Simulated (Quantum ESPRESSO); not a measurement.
Crystal: BiO.

```xyz
2
Lattice="1.9999 1.1546 3.1223 -1.9999 1.1546 3.1223 0.0000 -2.3093 3.1223" Properties=species:S:1:pos:R:3 pbc="T T T"
Bi    0.0000    0.0000    0.0681
O     0.0000    0.0000    2.5078
```

The cell comes from a database or a generator and needn't be the stable form of this composition.

| Property | Result |
| --- | --- |
| Program | Quantum ESPRESSO 7.5 |
| Task | phonons |
| Functional | PBE |
| Potentials or basis | PseudoDojo 0.4.1 SR PBE standard |
| Cutoff | 1143 eV |
| Density cutoff | 4572 eV |
| k mesh | 7 × 7 × 7 |
| Occupations | cold, width 0.2 eV |
| Spin | no spin polarisation |
| Mixing beta | 0.5 |
| Most SCF iterations | 120 |
| SCF threshold | 4e-10 Ry |

The cell and the atoms were relaxed first, to 21.74 Å³/atom (a = 3.865 Å, b = 3.865 Å, c = 3.865 Å, α = 62.94°, β = 62.94°, γ = 62.94°), and the response was taken there.

**Question.** Which optical modes does the crystal have at the zone centre, and which show in infrared and Raman spectra?

**Answer.** The optical modes are E + A1. Infrared active: E + A1. Raman active: E + A1.

Optical modes at Γ, degenerate ones joined:
| cm⁻¹ | components | symmetry | active in |
| --- | --- | --- | --- |
| 123 | 2 | E | IR and Raman |
| 157 | 1 | A1 | IR and Raman |

Caveat: the mesh is thin for the phonons of a metal; an odd number of electrons without spin polarisation forces a metal; a magnetic or distorted state may lie lower.

Time and hardware: the PBE phonon run behind this took 8.1 min on 4 MPI ranks of Arm Neoverse V1. The host was shared, so the time is rough.
